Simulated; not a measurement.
WN, one cell by several methods

```
W N
1.0
     2.89000    0.00000    0.00000
    -1.44500    2.50281    0.00000
     0.00000    0.00000    2.83000
W N
1 1
Direct
  0.33333 0.66667 0.50000
  0.00000 0.00000 0.00000
```

Atom numbers follow the list: W1, N2.

Conventional cell: a = 2.890 Å, b = 2.890 Å, c = 2.830 Å, α = 90.00°, β = 90.00°, γ = 120.00°. W (atom 1) has 6 N at 2.19 Å as nearest neighbours. Around N (atom 2) lie 6 W at 2.19 Å.

The cell comes from COD entry 1539264, which wasn't checked; take it as a given geometry.

Spin polarisation is left out, and whether a magnetic state lies lower isn't shown here.

Spin–orbit coupling is left out, though it moves levels of the heavy atoms by tenths of an eV or more.

All numbers are computed: DFT, PBE, PAW with the program's default frozen-core files, scalar-relativistic; DFT, PBE, all-electron PAW with datasets made for the crystal, scalar-relativistic; DFT, PBE, all-electron LAPW, scalar-relativistic.

For PAW: a Γ-centred 16×16×14 k mesh, Fermi–Dirac smearing of 0.05 eV, cutoff 420 eV, no spin polarisation. The crystal-made all-electron datasets (AE datasets) take a cutoff of 360 eV at this cell. LAPW targets a basis error of 0.5 meV/atom. The runs share mesh, smearing and spin set-up. Plane-wave (PAW) pressures include the program's estimate of the Pulay term.

Stress and pressure are positive in compression.

Spin–orbit coupling is left out, which moves gradients at and beside heavy atoms by some per cent and at worst by a factor of two.

In a metal, gradients converge slowly with the k mesh: the values move by tens of per cent from one mesh to another, at times in sign, so only the comparison on one mesh counts.

Levels count from the Fermi level.

```csv
quantity,PAW,AE datasets,LAPW
pressure (GPa),?,5.08,5.08
stress xx (GPa),0.14,0.25,0.25
stress zz (GPa),?,14.74,14.75
highest filled level at L (eV),-2.210,-2.211,-2.211
lowest empty level at L (eV),2.271,2.275,2.275
highest filled level at M (eV),-4.802,-4.799,-4.799
lowest empty level at M (eV),0.519,0.521,0.521
highest filled level at Γ (eV),-4.465,-4.462,-4.462
lowest empty level at Γ (eV),0.880,0.884,0.884
field gradient Vzz at W1 (10²¹ V/m²),13.91,?,–
```

(1) Fill in "PAW" for the row "stress zz (GPa)".

(2) What belongs in the row "field gradient Vzz at W1 (10²¹ V/m²)", column "AE datasets"?

(3) Give the missing entry: row "pressure (GPa)", column "PAW".

## Answers

(1) 14.62.

(2) 14.56.

(3) 4.97.

Cost: 3 timed runs behind this (inputs of 2 atoms) needed 36 s to 2.1 min of wall time each, on one thread (processor not recorded). The program was a development build.
